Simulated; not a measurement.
**TiSe2: equation of state with RPBE+D4+U**

The system is TiSe2.

```xyz
3
Lattice="3.5360 0.0000 0.0000 -1.7680 3.0623 0.0000 0.0000 0.0000 6.0040" Properties=species:S:1:pos:R:3 pbc="T T T"
Se    1.7680    1.0208    4.4718
Se    0.0000    2.0415    1.5322
Ti    0.0000    0.0000    0.0000
```

```yaml
Program: an electronic-structure code
Task: equation of state
Functional: RPBE
Dispersion: D4
Potentials_or_basis: all-electron LAPW, scalar-relativistic
Basis_error_allowed: 0.002 eV/atom
k_mesh: 9 × 9 × 5
Occupations: gaussian, width 0.05 eV
Spin: no spin polarisation
Hubbard_terms: Ti d U = 4 eV
Start_of_the_occupations: auto
Double_counting: fll
Hubbard_projectors: ortho-atomic
```

```yaml
Equilibrium_volume: 22.40 Å³/atom
Bulk_modulus_at_fixed_shape_and_positions: 77 GPa
Pressure_derivative_of_the_bulk_modulus: 3.5
```

Energy against volume, from the lowest point:
```
volume (Å³/atom)  energy (meV/atom)
          20.371              50.98
          20.804              30.51
          21.237              15.61
          21.671               5.83
          22.104               0.77
          22.538               0.00
          22.971               3.12
```

All runs of the series together: 94 s on 2 threads of Arm Neoverse V2, on a shared host.

Caveat: U is the effective U less J, on atomic orbitals that reach past the spheres; the cell was scaled at fixed shape and fractional positions, which overstates the stiffness of a crystal with free parameters, most of all of layers and chains.
